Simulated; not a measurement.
**SCF questions for LiH$_{3}$O$_{2}$**

We look at LiH$_{3}$O$_{2}$: the coordinates of a database entry, unrelaxed (space group C2/m), with 12 atoms per cell. Forces or pressure are large there, so the entry is far from the computed equilibrium and may be faulty or of a sample under other conditions. Source: COD entry 2106174; the sample's temperature and pressure aren't taken into account, and it need not be the stable phase.

```
CELL_PARAMETERS angstrom
3.68500 -4.13000 0.00000
3.68500 4.13000 0.00000
-1.10672 0.00000 2.99187
ATOMIC_POSITIONS crystal
H 0.98900 0.22500 0.00400
H 0.77500 0.01100 0.99600
H 0.01100 0.77500 0.99600
H 0.22500 0.98900 0.00400
O 0.79340 0.20660 0.00000
O 0.20660 0.79340 0.00000
Li 0.65260 0.34740 0.50000
Li 0.34740 0.65260 0.50000
H 0.23700 0.23700 0.63100
H 0.76300 0.76300 0.36900
O 0.28570 0.28570 0.39520
O 0.71430 0.71430 0.60480
```

Site labels below count the atoms in this order, from 1.

The calculation used DFT, PBE, PAW, plane waves, scalar-relativistic.

```json
{"Plane-wave cutoff": "420 eV", "k-point mesh": "3×3×6 (Γ-centred)", "Occupations": "Fermi–Dirac smearing, 0.05 eV", "Valence electrons": "36", "Spin": "off"}
```

The starting density is a sum of atomic densities corrected by a trained network, so it is already close to self-consistency.

Gaps of semilocal functionals run low against measured ones.

Default run: converged in 7 iterations, with a gap of 3.85 eV on the k-mesh. The search for lower states is off, and runs that name a mixer don't switch to direct minimisation.

(1) Outcome with unknown smearing fermi?

(2) What happens with misspelt key scf.mixing.betta?

(3) Change to 1 band beyond the filled ones (limit 50 iterations). Does it converge, and to what?

Answers

(1) Input refused. YAML parse error: error: line 27 column 26: unknown occupation method `fermi` (expected fermi_dirac | gaussian | methfessel_paxton | cold | fixed | tetrahedron | tetrahedron_uncorrected | explicit) [...]

(2) Input refused. YAML parse error: error: line 29 column 13: unknown field `betta`, expected one of algorithm, preconditioner, beta, beta_mag, beta_mag_transverse, tau, ndim, q_tf, eps_inf, rho_ref, vacuum_switching, restart, globalisation, spin_hold, negative_modes [...]

(3) Converged in 7 iterations: the same free energy.
